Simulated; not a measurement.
# Calculated 27Al NMR of the central transition for Ca4Al6WO16

Cell: a Materials Project structure (computed, not necessarily an observed phase).

Space group I-43m (No. 217); a = 9.4602 Å.

| site | Wyckoff | site symmetry | x | y | z |
| --- | --- | --- | --- | --- | --- |
| Ca | 8c | .3m | 0.2490 | 0.2490 | 0.7510 |
| Al | 12d | -4.. | 0.2500 | 0.5000 | 0.0000 |
| W | 2a | -43m | 0.0000 | 0.0000 | 0.0000 |
| O12 | 24g | ..m | 0.9563 | 0.3466 | 0.3466 |
| O23 | 8c | .3m | 0.3896 | 0.3896 | 0.3896 |

One atom of each set is listed; the run and its k-mesh use a cell of 27 atoms with edges of 8.19, 8.19, 8.19 Å.

The numbers come from a DFT calculation (PBE, plane waves and PAW, with spin–orbit coupling, 420 eV cutoff, Γ-centred 3×3×3 k-points, Fermi–Dirac smearing 0.02 eV).

27Al has I = 5/2 and Q = 146.6 mb (Pyykkö 2018); at 16.4 T its Larmor frequency is ν₀ = 182.1 MHz. Only the quadrupole interaction is simulated: positions count from each site's isotropic chemical shift, and J coupling is left out, as are shift anisotropy and dipolar coupling, which fast spinning averages.

Task: Simulate the second-order pattern (fast magic-angle spinning, Gaussian broadening 0.05 kHz) of site Al (4 O at 1.76 Å).

Result: The calculation gives C_Q = 3.76 MHz and η = 0.00, so ν_Q = 0.564 MHz and the centre of gravity lies at -2.56 ppm (-0.466 kHz).

offset (kHz), height and a bar:
```
   -1.211          0 
   -1.175          2 
   -1.140          4 #
   -1.104          5 ##
   -1.068          5 ##
   -1.033          6 ##
   -0.997          6 ##
   -0.961          6 ##
   -0.926          6 ##
   -0.890          6 ##
   -0.854          6 ##
   -0.819          7 ##
   -0.783          9 ###
   -0.747         39 ############
   -0.712         80 ########################
   -0.676         63 ###################
   -0.640         48 ###############
   -0.605         43 #############
   -0.569         40 ############
   -0.533         39 ############
   -0.498         38 ###########
   -0.462         38 ###########
   -0.426         38 ###########
   -0.391         40 ############
   -0.355         42 ############
   -0.319         45 #############
   -0.284         50 ###############
   -0.248         59 ##################
   -0.212         83 #########################
   -0.177        100 ##############################
   -0.141         33 ##########
   -0.106          1
```

An axis of threefold or higher order runs through Al, so V_zz lies along it and η is zero.

The largest force is 1.2 eV/Å, so the atoms aren't at the calculated equilibrium and relaxing them would move these values.

Timing: the run behind this (27 atoms in its input) took 6.8 min of wall time on one thread of Arm Neoverse V1. Launch command: `dft run input.yaml --threads 1 --pin off --max-ram 2560MiB --backend cpu --events-out ev --progress --plain --runs-dir out`. The host was shared with other jobs. The program was a development build.
